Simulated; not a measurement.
# BaBiO₃ from LDA upwards

The starting cell is an entry of the Crystallography Open Database (1990):

```xyz
10
Lattice="5.3229 -3.0725 0.0000 5.3229 3.0725 0.0000 -3.5856 0.0000 5.0467" Properties=species:S:1:pos:R:3 pbc="T T T"
Ba   -0.0265    0.0000    3.7638
Ba    7.0868    0.0000    1.2829
Bi    0.0000    0.0000    0.0000
Bi    3.5301    0.0000    2.5234
O     2.4426   -1.4908    3.5640
O     4.6176   -1.4908    1.4827
O     4.6176    1.4908    1.4827
O     2.4426    1.4908    3.5640
O     2.0558    0.0000    1.0083
O     5.0045    0.0000    4.0384
```

Atoms and cell were relaxed at zero pressure with plane-wave PAW DFT (one set of PAW datasets, made under PBE, for all functionals; 420 eV; 4×4×4 Γ-centred mesh, fermi-dirac occupations of width 0.100 eV; no spin polarisation, no spin-orbit coupling, no dispersion correction), keeping the symmetry (C2/m, No. 12).

Question: Which functional gives the smallest cell, and how wide is the spread?

Answer: The relaxed conventional cells:

```tsv
functional	a (Å)	b (Å)	c (Å)	β (°)	volume (Å³/atom)	formation energy (eV/atom)
LDA	10.495	6.064	6.127	125.36	15.90	-2.130
PBEsol	10.598	6.129	6.177	125.35	16.36	-1.897
PBE	10.745	6.217	6.254	125.30	17.05	-1.808
the entry	10.646	6.145	6.191	125.39	16.51	–
```

LDA gives the smallest volume and PBE the largest, 7.3 % more, the usual order, since LDA overbinds and PBE's gradient terms loosen the lattice. Against the entry's volume: LDA -3.7 %, PBEsol -0.9 %, PBE +3.3 %; PBEsol comes nearest. The formation energies span 0.32 eV an atom, lowest under LDA.

Caveats: each relaxation keeps the start's symmetry, so a distorted cell may lie lower; computed cells are at 0 K with fixed nuclei, while the entry holds thermal expansion, often some tenths of a per cent in volume and more in soft crystals; no spin-orbit coupling, which moves formation energies of heavy elements; formation energies are at zero smearing against the elements' usual phases under the same functional, gases as free molecules, uncorrected.

Time and hardware: 4 timed runs behind this (inputs of 10 atoms) took 20 to 29 s of wall time each, on 4 threads of AMD EPYC 9R14 (Zen 4). Launch command: `dft run input.yaml --threads 4 --pin off --max-ram 10240MiB --backend cpu --events-out ev --progress --plain --runs-dir out`. The hosts were shared, so the times are rough. The program was a development build.
